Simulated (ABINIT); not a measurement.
Here is an ABINIT 10.8.3 (patched build) calculation.

run.abi

```
# Pseudopotentials
pp_dirpath "./"
pseudos "As_ONCV_PBE-1.2.upf, Al_ONCV_PBE-1.2.upf"

# Structure
acell 4.0027900669 4.0027900669 4.0027900669 Angstrom
rprim
     0.0000000000     0.7071067812     0.7071067812
     0.7071067812     0.0000000000     0.7071067812
     0.7071067812     0.7071067812     0.0000000000
ntypat 2
znucl 33 13
natom 2
typat 1 2
xred
     0.7500000000     0.7500000000     0.7500000000
     0.0000000000     0.0000000000     0.0000000000

# Plane-wave basis
ecut 30.0

# k points
kptopt 1
ngkpt 6 6 6
nshiftk 1
shiftk 0.0 0.0 0.0

# Exchange and correlation
ixc 11

# Bands and occupations
nband 10
occopt 1

# SCF cycle
nstep 100
tolvrs 1.0e-10
diemac 6.0

# Output
iomode 3
prtwf 0
prtden 0
prteig 0
prtebands 0
enunit 2
```

Potentials or basis: SG15 NC PBE v1.2.

Command:

```console
$ mpirun --bind-to none -np 8 abinit run.abi > log 2>&1
```

(1) Predict the band gap on the k mesh.

## Answers

(1) 1.42 eV, indirect (least direct gap 2.03 eV).

Timing: a run of the PBE single point behind this (2 atoms in its input) took 2.2 s on 8 MPI ranks of Arm Neoverse V2. The host was shared with other jobs, which can slow a run.
